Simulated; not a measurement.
# HfRu (Pm-3m): electronic heat capacity and spin susceptibility from the density of states

Theory: DFT PBE, scalar-relativistic, plane waves, PAW.

Cutoff 420 eV; k points 14×14×14 on the computed 2-atom cell (Γ-centred); Gaussian smearing, width 0.10 eV; no spin polarisation.

Relaxed cell: Pm-3m, a = 3.248 Å, b = 3.248 Å, c = 3.248 Å, α = 90.00°, β = 90.00°, γ = 90.00°, 2 atoms in the primitive cell. Whether it is the stable form of this composition wasn't checked.

The density of states at the Fermi level is 0.332 states/eV in the cell of 2 atoms (1 formula unit; both spins, tetrahedra on a 21×21×21 mesh).

Q: What Sommerfeld coefficient and Pauli susceptibility does this give?

A: Per formula unit N(E_F) = 0.332 states/eV. γ = (π²/3) k_B² N(E_F) N_A = 2.357 mJ/(mol K²) per state/eV, so γ = 0.8 mJ/(mol K²), a mole of formula units. χ_P = μ_B² N(E_F) N_A = 3.23×10⁻⁵ emu/mol per state/eV gives 1.1×10⁻⁵ emu/mol. This is the bare band result: a measured γ of the same phase is as a rule larger by a factor 1 + λ from phonons and spin fluctuations, the spin part of χ is larger by the Stoner factor, and a measured χ also holds orbital and core terms. N(E_F) at one energy is sensitive to the mesh where the density of states has sharp peaks.

Spin-orbit coupling is left out, which matters for the bands of heavy elements.

Cost: 1 run of about 0.41 core-minutes, on Arm Neoverse V1 (shared hosts).